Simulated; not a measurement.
Relaxed structure of HCN on the (100) surface of LiF, one molecule per 33.1 Å² (the molecule's atoms stand last):

```xyz
35
Lattice="5.7517 0.0000 0.0000 0.0000 5.7517 0.0000 0.0000 0.0000 24.1006" Properties=species:S:1:pos:R:3 pbc="T T T"
Li    1.4379    1.4379    8.0000
Li    1.4379    4.3138    8.0000
Li    4.3138    1.4379    8.0000
Li    4.3138    4.3138    8.0000
F     2.8759    2.8759    8.0000
F     2.8759    0.0000    8.0000
F     0.0000    2.8759    8.0000
F     0.0000    0.0000    8.0000
Li    2.8759    2.8759   10.0335
Li    2.8759    0.0000   10.0335
Li    0.0000    2.8759   10.0335
Li    0.0000    0.0000   10.0335
F     4.3138    4.3138   10.0335
F     4.3138    1.4379   10.0335
F     1.4379    4.3138   10.0335
F     1.4379    1.4379   10.0335
Li    4.3116    4.3147   12.0782
Li    4.3110    1.4367   12.0790
Li    1.4402    4.3130   12.0776
Li    1.4407    1.4380   12.0767
F    -0.0024   -0.0003   12.0628
F    -0.0032    2.8755   12.0640
F     2.8782   -0.0006   12.0686
F     2.8791    2.8759   12.0670
Li    0.0089    0.0008   14.0360
Li    0.0046    2.8741   14.0448
Li    2.8656   -0.0004   14.0731
Li    2.8720    2.8760   14.0581
F     1.4352    1.4390   14.1090
F     1.4340    4.3108   14.1042
F     4.3166    1.4365   14.1314
F     4.3183    4.3144   14.1394
C     3.6381    5.3484   17.4770
N     2.4816    5.3916   17.4705
H     4.7158    5.3099   17.4820
```

All numbers below come from DFT PBE, scalar-relativistic, plane waves, PAW. Plane waves to 420 eV, a k mesh through Γ of 3×3×1 on the computed 35-atom cell and Gaussian smearing (0.05 eV); no spin polarisation. The cell repeats along c with a dipole correction in the vacuum.

The slab and the molecular layer are also computed alone at these places.

Task: How does the adsorption energy per molecule split into interaction and deformation?

Result: E_ads = -0.118 eV: interaction of the rigid parts -0.024 eV, deformation of the slab +0.002 eV, deformation of the molecule with its lateral interactions -0.096 eV.

Task: How much charge moves across the plane at z = 15.80 Å, midway between slab and molecule?

Result: No net charge (under 0.01 e); half the integral of |Δρ| is 0.02 e.

Cost: 7 runs of about 54 core-minutes in all, on Arm Neoverse V1 (shared hosts).